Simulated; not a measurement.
# MgCO3: further runs on the relaxed cell, part 3 of 3

The task, for MgCO3: see whether it has a gap, which orbitals make up the states near it and how charge is shared and see how the gap depends on the functional.

DFT PBE, scalar-relativistic, plane waves, PAW. Steps at another level of theory say so in their titles or inputs.

### Step 7. Level of theory: LDA

The input, input.yaml:

```yaml
crystal:
  lattice:
    - [2.3434706247, 1.353003396, 5.0739449179]
    - [-2.3434706247, 1.353003396, 5.0739449179]
    - [0.0, -2.706006792, 5.0739449179]
  atoms:
    - { symbol: Mg, position: [0.0, 0.0, 0.0] }
    - { symbol: Mg, position: [0.5, 0.5, 0.5] }
    - { symbol: C, position: [0.25, 0.25, 0.25] }
    - { symbol: C, position: [0.75, 0.75, 0.75] }
    - { symbol: O, position: [0.5260306041, 0.9739693959, 0.25] }
    - { symbol: O, position: [0.25, 0.5260306041, 0.9739693959] }
    - { symbol: O, position: [0.9739693959, 0.25, 0.5260306041] }
    - { symbol: O, position: [0.4739693959, 0.0260306041, 0.75] }
    - { symbol: O, position: [0.75, 0.4739693959, 0.0260306041] }
    - { symbol: O, position: [0.0260306041, 0.75, 0.4739693959] }
basis:
  ecutwfc: 420
kpoints:
  mp_grid: { grid: [6, 6, 6] }
  band_path:
    path:
      - [[0.0, 0.0, 0.0], [0.5, 0.5, 0.5], [0.78592933, 0.21407067, 0.5]]
      - [[0.5, -0.21407067, 0.21407067], [0.5, 0.0, 0.0], [0.0, 0.0, 0.0], [0.35703533, -0.35703533, 0.0]]
      - [[0.64296467, 0.0, 0.35703533], [0.5, 0.0, 0.5], [0.0, 0.0, 0.0]]
    npoints: 14
hamiltonian:
  xc: lda
scf:
  occupations: { method: gaussian, width: 0.02 }
  n_extra_bands: 25
output:
  forces: true
  stress: true
  eigenvalues: true
  populations: true
  dos: { projected: true, de: 0.02, nscf_kmesh: { grid: [9, 9, 9] } }
  bader: true
```

On the command line:

```console
$ dft run input.yaml --threads 2 --pin off --max-ram 5120MiB --backend cpu --events-out ev --progress --plain --runs-dir out
```

Output:

```text
Warning: RAYON_NUM_THREADS=2 ignored (pool sized by the plan → 2); use --threads N
scf.n_extra_bands = 25 over 32 filled bands (N_el = 64.0): the run solves 57 bands
Engine: dft, aarch64-unknown-linux-gnu
Pseudopotentials: kind: paw
Pseudopotential: Mg, paw, valence charge 10, recommended cutoff 420 eV (normal), Mg.paw
Pseudopotential: C, paw, valence charge 4, recommended cutoff 420 eV (normal), C.paw
Pseudopotential: O, paw, valence charge 6, recommended cutoff 420 eV (normal), O.paw
Functional definition: SPW92
  exchange = slater_x
  correlation = pw_c
Crystal: 10 atoms, lattice volume = 96.528 Å³
Basis set: ecut = 420 eV, 1901 PW (Γ)
Bands: 57, of which v1, the nominal top of the filled ones, is band 32 counted from 1 (31 counted from 0)
Symmetry: 12 space group operations
Space group: R-3c (ITA 167), of the structure as read, at distance tolerance 4.6e-5 Å
k-points: 32 of 216
Non-local potential: Mg, projectors of the file, l = 0: 3, l = 1: 2, l = 2: 1
Non-local potential: C, projectors of the file, l = 0: 2, l = 1: 2, l = 2: 1
Non-local potential: O, projectors of the file, l = 0: 2, l = 1: 2, l = 2: 1
PAW form: soft (Blöchl's): semilocal exchange-correlation on the pseudo side does not see the compensation charge
PAW frozen core: Mg, regenerated for the run's functional, and the local potential with it (the file was generated under x = pbe(κ = 0.804, μ = 0.2195149727645171), c = pbe(β = 0.06672455060314922))
PAW frozen core: C, regenerated for the run's functional, and the local potential with it (the file was generated under x = pbe(κ = 0.804, μ = 0.2195149727645171), c = pbe(β = 0.06672455060314922))
PAW frozen core: O, regenerated for the run's functional, and the local potential with it (the file was generated under x = pbe(κ = 0.804, μ = 0.2195149727645171), c = pbe(β = 0.06672455060314922))
PAW one-centre angular grid: Mg, 110 points (default); XC on 64 Gauss nodes
PAW one-centre angular grid: C, 110 points (default); XC on 64 Gauss nodes
PAW one-centre angular grid: O, 110 points (default); XC on 64 Gauss nodes
Initial density: superposition of atomic densities (neutral atoms: chi_scale 0, normalization atom), corrected by the library's trained network
Initial wavefunctions: pseudopotential atomic-orbital guess
Functional: x = slater, c = lda
SCF iter   1: F=—  HF=-7626.792687 eV  |F-HF|=—  |Δ(HF+E_count)|=         —  Δρ=1.51e-2  dr2=1.82e-1  ethr=1.77e-3  ⟨swp⟩=6.0  Hψ=8404  notcnv=0  defer=143
preconditioner: auto → Resta (q_TF=auto, 2.548 Å⁻¹)  ε∞=2.5  [insulator: Δε(μ)=4.715 eV  Ē_g=21.094 eV  σ=0.020 eV  W_gap=1.00  n_scr=22 (ndim 8)  ℏωp=26.2 eV  f_vac=0.006  D(μ)=0.00/eV (n_scr^D=0)  ε∞_Penn≈2.5]
SCF iter   2: F=—  HF=-7626.739816 eV  |F-HF|=—  |Δ(HF+E_count)|=   5.29e-2  Δρ=6.38e-3  dr2=3.74e-2  ethr=2.84e-4  ⟨swp⟩=2.0  Hψ=2304  notcnv=0  defer=608
SCF iter   3: F=—  HF=-7626.727843 eV  |F-HF|=—  |Δ(HF+E_count)|=   1.20e-2  Δρ=1.09e-3  dr2=8.75e-4  ethr=5.85e-5  ⟨swp⟩=2.0  Hψ=1982  notcnv=0  defer=608
SCF iter   4: F=—  HF=-7626.727602 eV  |F-HF|=—  |Δ(HF+E_count)|=   2.41e-4  Δρ=1.93e-4  dr2=1.67e-5  ethr=1.37e-6  ⟨swp⟩=2.1  Hψ=2345  notcnv=0  defer=608
SCF iter   5: F=—  HF=-7626.727585 eV  |F-HF|=—  |Δ(HF+E_count)|=   1.66e-5  Δρ=4.49e-5  dr2=1.34e-6  ethr=2.60e-8  ⟨swp⟩=2.0  Hψ=2088  notcnv=0  defer=608
SCF iter   6: F=-7626.727585 eV  HF=-7626.727586 eV  |F-HF|=2.35e-8  |Δ(HF+E_count)|=   5.11e-8  Δρ=9.37e-6  dr2=4.89e-8  ethr=1.56e-10  ⟨swp⟩=11.6  Hψ=11227  notcnv=0
SCF 1 converged in 6 iterations: F = -7626.727585 eV  dr2 = 4.89e-8
NSCF: frozen V_eff on 101 k-points
NSCF: frozen V_eff on 85 k-points
SCF converged after 6 iterations
Free energy (F): -7626.727585 eV
Harris-Foulkes:  -7626.727586 eV  (|F-HF|=2.35e-8)
Internal energy: -7626.727585 eV  (E = F + TS)
E sigma→0 (E₀):  -7626.727585 eV
Fermi energy:    7.180621 eV
--- Per-component energies (eV) ---
  E_band       = -821.800247
  E_kinetic    = 1383.339018
  E_local      = -5397.832307  (includes V_loc(G=0)·N_el)
  E_nonlocal   = 548.166474
  E_hartree    = 1845.148220
  E_xc         = -584.739209
  E_vxc        = -748.775589  (∫ρ·V_xc dr)
  E_paw        = -1612.018120  (= ΣΔE_a)
  E_vpaw       = -296.996514  (= ΣTr[D̂ρ^β])
  E_aug_tail   = 0.015274  (compensation charges beyond the density's cutoff)
  E_ewald      = -3809.815089
  E_core_change = 1.008153  (= ΣΔE_core)
  E_smearing   = -0.000000  (= −TS)
  E_closure    = -0.000000  (closes the sum)
  Σ components = -7626.727585   (vs F -7626.727585, Δ=0.00e0)
--- Forces (eV/Å), atoms counted from 1 ---
  atom   1  Mg     0.00000000    -0.00000000    -0.00000000
  atom   2  Mg     0.00000000     0.00000000    -0.00000000
  atom   3  C     -0.00000000    -0.00000000     0.00000000
  atom   4  C      0.00000000     0.00000000     0.00000000
  atom   5  O     -0.49881537     0.00000000     0.00000000
  atom   6  O      0.24940768    -0.43198678    -0.00000000
  atom   7  O      0.24940768     0.43198678     0.00000000
  atom   8  O      0.49881537    -0.00000000     0.00000000
  atom   9  O     -0.24940768     0.43198678     0.00000000
  atom  10  O     -0.24940768    -0.43198678    -0.00000000
  max |Σ_I F_I| component: 5.55e-17 eV/Å
--- Stress (GPa, compression-positive) ---
      -10.919311      -0.000000      -0.000000
       -0.000000     -10.919311       0.000000
       -0.000000       0.000000      -7.718819
  P = ⅓ Tr σ = -9.8525 GPa (-98.525 kbar)
--- Band table (eV; the first three rows and the last of 32) ---
  k-point 0: bands = ["-67.2860", "-67.2857", "-34.7334", "-34.7334", "-34.7302", "-34.7302", "-34.7015", "-34.6950", "-16.8890", "-16.3709", "-13.4300", "-13.4300", "-13.2624", "-13.2624", "-3.4912", "-3.3087", "-2.1911", "-1.6041", "-1.6041", "-1.2269", "-1.2269", "0.2501", "2.8838", "2.8838", "2.9175", "2.9175", "3.0987", "3.3275", "3.3275", "3.8772", "4.2914", "4.2914", "10.0223", "10.3766", "10.5290", "14.9144", "16.7235", "16.7235", "16.7974", "17.0612", "17.3008", "17.3008", "17.4843", "17.4843", "17.9005", "18.2488", "18.9074", "18.9074", "19.3690", "20.4176", "21.3022", "21.3022", "21.5104", "21.5104", "22.8720", "23.6844", "24.5430"]
  k-point 1: bands = ["-67.2860", "-67.2857", "-34.7332", "-34.7332", "-34.7305", "-34.7305", "-34.7011", "-34.6954", "-16.8288", "-16.3777", "-13.4665", "-13.4332", "-13.3271", "-13.2916", "-3.3423", "-3.1875", "-2.0475", "-1.6422", "-1.4894", "-1.3053", "-1.1264", "0.1394", "2.5150", "2.5528", "3.0021", "3.0237", "3.0677", "3.1829", "3.4503", "4.0588", "4.1139", "4.2479", "10.0643", "10.3848", "11.0211", "15.2163", "15.9173", "15.9577", "16.3676", "16.9984", "17.0442", "17.3110", "17.3908", "17.7790", "18.4689", "18.6618", "18.9260", "19.5431", "19.7996", "20.8218", "21.1816", "21.3827", "21.5086", "21.6439", "22.7973", "24.3226", "24.6771"]
  k-point 2: bands = ["-67.2859", "-67.2858", "-34.7328", "-34.7327", "-34.7313", "-34.7311", "-34.6998", "-34.6965", "-16.6793", "-16.4157", "-13.5382", "-13.4656", "-13.4303", "-13.3547", "-3.0232", "-2.9325", "-1.7999", "-1.4614", "-1.4412", "-1.2414", "-0.9551", "-0.2271", "1.9413", "2.0761", "2.5536", "2.7821", "3.1439", "3.1843", "3.7040", "3.7642", "4.3900", "4.5038", "10.2228", "10.3966", "12.0868", "14.6200", "15.1808", "15.3332", "15.9498", "16.5774", "16.8421", "16.9342", "17.9959", "18.4046", "18.8282", "18.8327", "19.6262", "19.9193", "20.2486", "20.8413", "21.4036", "21.4563", "22.0619", "22.3758", "23.3311", "24.4977", "25.0783"]
  k-point 31: bands = ["-67.2858", "-67.2858", "-34.7318", "-34.7318", "-34.7318", "-34.7318", "-34.6983", "-34.6983", "-16.6375", "-16.6375", "-13.3482", "-13.3482", "-13.3482", "-13.3482", "-3.5804", "-3.5804", "-1.3825", "-1.3825", "-1.3825", "-1.3825", "-0.7684", "-0.7684", "2.8604", "2.8604", "2.8604", "2.8604", "3.4647", "3.4647", "3.7626", "3.7626", "3.7626", "3.7626", "9.6941", "9.6941", "12.8610", "12.8610", "16.5775", "16.5775", "16.5775", "16.5775", "16.6980", "16.6980", "18.5035", "18.5035", "19.1643", "19.1643", "19.1643", "19.1643", "19.8477", "19.8477", "21.1396", "21.1396", "21.1396", "21.1396", "23.4657", "23.4657", "27.4950"]
--- Löwdin populations: 10 sites ---
  site symbol       q [e]
     0     Mg      8.4143
     1     Mg      8.4143
     2      C      3.3028
     3      C      3.3028
     4      O      6.6665
     5      O      6.6665
     6      O      6.6665
     7      O      6.6665
     8      O      6.6665
     9      O      6.6665
  spilling = 0.008853 (of n_electrons = 64.000000)
--- Bader charges: 10 sites ---
  site symbol  charge [e]  shift [e]
     0     Mg      1.7399     0.0035
     1     Mg      1.7399     0.0035
     2      C      2.1785     0.0104
     3      C      2.1785     0.0104
     4      O     -1.3062     0.0023
     5      O     -1.3062     0.0023
     6      O     -1.3062     0.0023
     7      O     -1.3061     0.0023
     8      O     -1.3062     0.0023
     9      O     -1.3061     0.0023
  estimated error of the sums over rays = 2.6e-4 e
```

Wall time 50 s (2 threads of Arm Neoverse V2, shared host); peak memory 0.55 GiB.

By site:

```tsv
atom	Löwdin electrons	Bader charge (e)	Bader volume (Å³)
Mg1	8.41	+1.74	5.1
Mg2	8.41	+1.74	5.1
C3	3.30	+2.18	3.3
C4	3.30	+2.18	3.3
O5	6.67	-1.31	13.3
O6	6.67	-1.31	13.3
O7	6.67	-1.31	13.3
O8	6.67	-1.31	13.3
O9	6.67	-1.31	13.3
O10	6.67	-1.31	13.3
```

The Löwdin counts miss 0.57 of the 64 electrons, which the atomic orbitals do not span, so they are no charges.

From bands.tsv, the levels nearest the gap at the path's corners, in eV from the valence-band top:

```
point  band 29  band 30  band 31  band 32  band 33  band 34  band 35  band 36
    Γ    -1.44    -0.88    -0.47    -0.47     5.26     5.61     5.77    10.15
    T    -1.00    -1.00    -1.00    -1.00     4.93     4.93     8.10     8.10
   H2    -1.03    -1.03    -0.05    -0.05     5.74     5.74     9.01     9.01
   H0    -1.03    -1.03    -0.05    -0.05     5.74     5.74     9.01     9.01
    L    -1.11    -1.11    -0.11    -0.11     5.60     5.60     8.56     8.56
    Γ    -1.44    -0.88    -0.47    -0.47     5.26     5.61     5.77    10.15
   S0    -1.17    -0.94    -0.03    -0.01     5.74     5.78     8.79     9.07
   S2    -1.17    -0.94    -0.03    -0.01     5.74     5.78     8.79     9.07
    F    -1.28    -0.80    -0.18    -0.10     5.60     5.91     8.34     9.49
    Γ    -1.44    -0.88    -0.47    -0.47     5.26     5.61     5.77    10.15
```

Highest filled and lowest empty level along the path:

```
distance (1/Å)  highest filled (eV)  lowest empty (eV)
          0.00                -0.47               5.26
          0.18                -0.52               5.04
          0.35                -0.67               4.86
          0.53                -0.89               4.86
          0.73                -0.95               4.97
          0.95                -0.71               5.23
          1.17                -0.31               5.56
          1.39                -0.05               5.74
          1.51                -0.01               5.75
          1.67                -0.04               5.69
          1.84                -0.10               5.62
          2.02                -0.11               5.58
          2.25                -0.28               5.45
          2.47                -0.52               5.31
          2.70                -0.47               5.26
          2.97                -0.52               5.30
          3.24                -0.29               5.46
          3.51                -0.02               5.64
          3.72                -0.01               5.74
          3.83                -0.04               5.69
          3.94                -0.07               5.64
          4.05                -0.10               5.61
          4.23                -0.14               5.57
          4.48                -0.39               5.37
          4.73                -0.59               5.23
          4.98                -0.47               5.26
```

Counts of states by energy window (eV from the valence-band top), total and by projection:

```csv
from,to,total,Mg 3s,C 2p,O 2s,O 2p
-7,-6,6.76,0.18,1.25,0.75,4.47
-6,-5,4.66,0.05,1.06,0.46,3.02
-5,-4,0.59,0.00,0.23,0.02,0.34
-4,-3,0.28,0.01,0.00,0.01,0.25
-3,-2,7.06,0.14,0.07,0.11,6.62
-2,-1,7.09,0.02,0.03,0.03,6.89
-1,0,5.47,0.02,0.03,0.01,5.36
0,1,0.09,0.00,0.00,0.00,0.09
1,2,0.00,0.00,0.00,0.00,0.00
2,3,0.00,0.00,0.00,0.00,0.00
3,4,0.00,0.00,0.00,0.00,0.00
4,5,0.06,0.01,0.03,0.00,0.02
5,6,3.95,0.16,2.05,0.02,1.47
6,7,0.25,0.13,0.01,0.07,0.02
7,8,0.69,0.32,0.03,0.13,0.08
8,9,1.29,0.43,0.06,0.16,0.12
9,10,2.63,0.98,0.16,0.22,0.27
```

Below -7 eV lie 32 or so more states.

### Step 8. Variant: xc pbesol, lower_state_search light, accuracy high

Edit input.yaml of step 7 so:

```diff
@@ -20,19 +20,11 @@
   mp_grid: { grid: [6, 6, 6] }
-  band_path:
-    path:
-      - [[0.0, 0.0, 0.0], [0.5, 0.5, 0.5], [0.78592933, 0.21407067, 0.5]]
-      - [[0.5, -0.21407067, 0.21407067], [0.5, 0.0, 0.0], [0.0, 0.0, 0.0], [0.35703533, -0.35703533, 0.0]]
-      - [[0.64296467, 0.0, 0.35703533], [0.5, 0.0, 0.5], [0.0, 0.0, 0.0]]
-    npoints: 14
 hamiltonian:
-  xc: lda
+  xc: pbesol
 scf:
   occupations: { method: gaussian, width: 0.02 }
-  n_extra_bands: 25
+  lower_state_search: light
 output:
   forces: true
+  eigenvalues: true
   stress: true
-  eigenvalues: true
-  populations: true
-  dos: { projected: true, de: 0.02, nscf_kmesh: { grid: [9, 9, 9] } }
-  bader: true
+accuracy: high
```

On the command line:

```console
$ dft run input.yaml --threads 2 --pin off --max-ram 5120MiB --backend cpu --events-out ev --progress --plain --runs-dir out
```

Output, shortened:

```text
Warning: RAYON_NUM_THREADS=2 ignored (pool sized by the plan → 2); use --threads N
[...]
Pseudopotentials: kind: paw
Pseudopotential: Mg, paw, valence charge 10, recommended cutoff 420 eV (normal), Mg.paw
Pseudopotential: C, paw, valence charge 4, recommended cutoff 420 eV (normal), C.paw
Pseudopotential: O, paw, valence charge 6, recommended cutoff 420 eV (normal), O.paw
Functional definition: PBEsol
[...]
Crystal: 10 atoms, lattice volume = 96.528 Å³
[...]
  atom   5  O     -0.16230132     0.00000000     0.00000000
  atom   6  O      0.08115066    -0.14055707    -0.00000000
  atom   7  O      0.08115066     0.14055707     0.00000000
  atom   8  O      0.16230132     0.00000000    -0.00000000
[...]
--- Stress (GPa, compression-positive) ---
       -4.388390      -0.000000      -0.000000
       -0.000000      -4.388390       0.000000
       -0.000000       0.000000      -3.411284
  P = ⅓ Tr σ = -4.0627 GPa (-40.627 kbar)
--- Band table (eV; the first three rows and the last of 32) ---
[...]
```

Run time: 3.4 s. Hardware: 2 threads of Arm Neoverse V2, shared host; peak memory 0.44 GiB.

```tsv
run	ending	energy change	pressure (GPa)	gap (eV)	force (eV/Å)	cycles	time
step 7	converged	-	-9.9	4.85	0.50	6	50 s
variant	converged	not comparable	-4.1	4.94	0.16	9	3.4 s
```

A change of functional puts the total energy on another scale; the pressure goes from -9.9 to -4.1 GPa, the gap on the mesh goes from 4.85 to 4.94 eV and the largest force goes from 0.50 to 0.16 eV/Å. The search for lower states and accuracy level changed too.

### Step 9. Comparison of the levels of theory

```tsv
level	gap (eV)	pressure (GPa)	CPU time	against the first
PBE	5.02	0.0	99 s	× 1
r2SCAN	5.72	-5.6	2.2 min	× 1.3
LDA	4.84	-9.9	98 s	× 1
```

All at the geometry relaxed with the first.

### Step 10. Summary of results

The summary covers parts 1 to 3.

```
                                                                                                     quantity                                                                                              value
                                                                                                          gap                                                                      5.02 eV, indirect on the path
                                                                                                Bader charges                                                                       Mg +1.76, C +2.21, O -1.32 e
                                                                                                 gap (r2SCAN)                                                                      5.72 eV, indirect on the path
                                                                                       Bader charges (r2SCAN)                                                                       Mg +1.78, C +2.36, O -1.38 e
                                                                                                    gap (LDA)                                                                      4.84 eV, indirect on the path
                                                                                          Bader charges (LDA)                                                                       Mg +1.74, C +2.18, O -1.31 e
step 3, run with occupations.method tetrahedron_uncorrected, total_charge -1, width left out (against step 2)                                                        converged, 8 SCF cycles; not a sound result
                               step 6, run with n_extra_bands 8, chi_scale 0.1, accuracy low (against step 5)                                                                                       0.0 meV/atom
                         step 8, run with xc pbesol, lower_state_search light, accuracy high (against step 7)  converged; the pressure goes from -9.9 to -4.1 GPa; the gap on the mesh goes from 4.85 to 4.94 eV
```

It has a gap of 5.02 eV, with the valence top between Γ and S0 and the conduction bottom between Γ and T on the path. Of the projected weight, the top eV of the valence band is O 2p (99 %), and the lowest eV of the conduction band C 2p (56 %) and O 2p (39 %). Bader charges of up to 2.2 e point to polar bonding. The gap runs from 4.84 eV with LDA to 5.72 eV with r2SCAN. At this fixed cell LDA gives -9.9 GPa, so it would relax to a smaller volume.
